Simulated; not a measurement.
Relax this structure to zero stress and force, keeping its symmetry:

```yaml
crystal:
  lattice:
    - [5.13401, 0.00000, 0.00000]
    - [0.00000, 3.59888, 0.00000]
    - [-1.20588, 0.00000, 9.08945]
  atoms:
    - { symbol: Hf, position: [0.28558, 0.75000, 0.65136] }
    - { symbol: Hf, position: [0.71442, 0.25000, 0.34864] }
    - { symbol: S, position: [0.87573, 0.75000, 0.17818] }
    - { symbol: S, position: [0.12427, 0.25000, 0.82182] }
    - { symbol: S, position: [0.23770, 0.25000, 0.44810] }
    - { symbol: S, position: [0.76230, 0.75000, 0.55190] }
    - { symbol: S, position: [0.52716, 0.25000, 0.82195] }
    - { symbol: S, position: [0.47284, 0.75000, 0.17805] }
```

Level of theory: DFT r2SCAN, scalar-relativistic, plane waves, PAW.

Plane waves to 500 eV, a k mesh through Γ of 6×8×4 on the computed 8-atom cell and Gaussian smearing (0.02 eV); no spin polarisation.

Question: What does it relax to?

Answer: The volume goes up by 0.23 Å³/atom to 21.22 Å³/atom, and the energy falls by 0.5 meV/atom. Final structure:
```cif
data_structure
_symmetry_space_group_name_H-M 'P2_1/m'
_symmetry_Int_Tables_number 11
_cell_length_a 5.1425
_cell_length_b 3.6087
_cell_length_c 9.2261
_cell_angle_alpha 90.000
_cell_angle_beta 97.448
_cell_angle_gamma 90.000
_cell_volume 169.77
loop_
_atom_site_label
_atom_site_type_symbol
_atom_site_symmetry_multiplicity
_atom_site_Wyckoff_symbol
_atom_site_fract_x
_atom_site_fract_y
_atom_site_fract_z
_atom_site_occupancy
Hf1 Hf 2 e 0.28504 0.75000 0.65079 1
S1 S 2 e 0.87704 0.75000 0.17922 1
S2 S 2 e 0.23796 0.25000 0.44837 1
S3 S 2 e 0.52686 0.25000 0.82055 1
```

Spin–orbit coupling is left out, which can shift energies with elements as heavy as these. The cell holds layers, and where no dispersion correction was added their binding is poorly described.

Cost: a run of the r2SCAN cell relaxation behind this (8 atoms in its input) took 2.8 min of wall time on 2 threads of Arm Neoverse V2, with a peak memory of 1.2 GiB. The command was `dft run input.yaml --threads 2 --pin off --max-ram 5120MiB --backend cpu --events-out ev --progress --plain --runs-dir out`. The host was shared, and the program was a development build.
